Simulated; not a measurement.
BaZnAsF:

```
Ba As Zn F
1.0
     4.29923    0.00000    0.00000
     0.00000    4.29923    0.00000
     0.00000    0.00000    9.62169
Ba As Zn F
2 2 2 2
Direct
  0.50000 0.00000 0.16451
  0.00000 0.50000 0.83549
  0.50000 0.00000 0.65661
  0.00000 0.50000 0.34339
  0.00000 0.00000 0.50000
  0.50000 0.50000 0.50000
  0.00000 0.00000 0.00000
  0.50000 0.50000 0.00000
```

The cell is a database's computed one.

```yaml
Program: an electronic-structure code
Task: relaxation of cell and atoms
Functional: PBEsol
Potentials_or_basis: built-in PAW
Cutoff: "420 eV (not typed: the program's choice for these potentials)"
k_mesh: 6 × 6 × 3
Occupations: fermi-dirac, width 0.05 eV
Spin: no spin polarisation
```

At the start: volume 22.23 Å³/atom.

Problem. Where does the relaxation end?

Solution. It ends after 8 steps and the volume is 20.67 Å³/atom (-7.0 %); space group P4/nmm (No. 129, to 0.05 Å).

Step by step:
```
step  energy change (eV)  largest force (eV/Å)  volume (Å³)
   1              0.0000                0.2895       177.84
   2             -0.1606                0.1622       167.65
   3             -0.1686                0.1100       164.94
   4             -0.1695                0.0904       165.77
   5             -0.1707                0.0019       165.66
   6             -0.1617                0.0024       165.66
   7             -0.1621                0.0003       165.38
   8             -0.1617                0.0003       165.38
```

Final structure:
```cif
data_structure
_symmetry_space_group_name_H-M 'P 1'
_symmetry_Int_Tables_number 1
_cell_length_a 4.1946
_cell_length_b 4.1946
_cell_length_c 9.3991
_cell_angle_alpha 90.000
_cell_angle_beta 90.000
_cell_angle_gamma 90.000
_cell_volume 165.38
loop_
_atom_site_label
_atom_site_type_symbol
_atom_site_fract_x
_atom_site_fract_y
_atom_site_fract_z
_atom_site_occupancy
Ba1 Ba 0.50000 0.00000 0.16450 1
Ba2 Ba 0.00000 0.50000 0.83550 1
As1 As 0.50000 0.00000 0.65776 1
As2 As 0.00000 0.50000 0.34224 1
Zn1 Zn 0.00000 0.00000 0.50000 1
Zn2 Zn 0.50000 0.50000 0.50000 1
F1 F 0.00000 0.00000 0.00000 1
F2 F 0.50000 0.50000 0.00000 1
```

Caveat: the plane-wave basis is chosen anew once the cell has moved, so the energies of steps on either side of that aren't comparable; the PAW data sets come from PBE, with cores solved anew for the run's functional, which leaves a small shift of forces and pressure.

Timing: the PBEsol cell relaxation behind this (8 atoms in its input) took 46 s on 4 threads of Arm Neoverse V1, with a peak memory of 0.68 GiB. Command: `dft run input.yaml --threads 4 --pin off --max-ram 11264MiB --backend cpu --events-out ev --progress --plain --runs-dir out`. The host was shared, so the time is rough. The program was a development build.
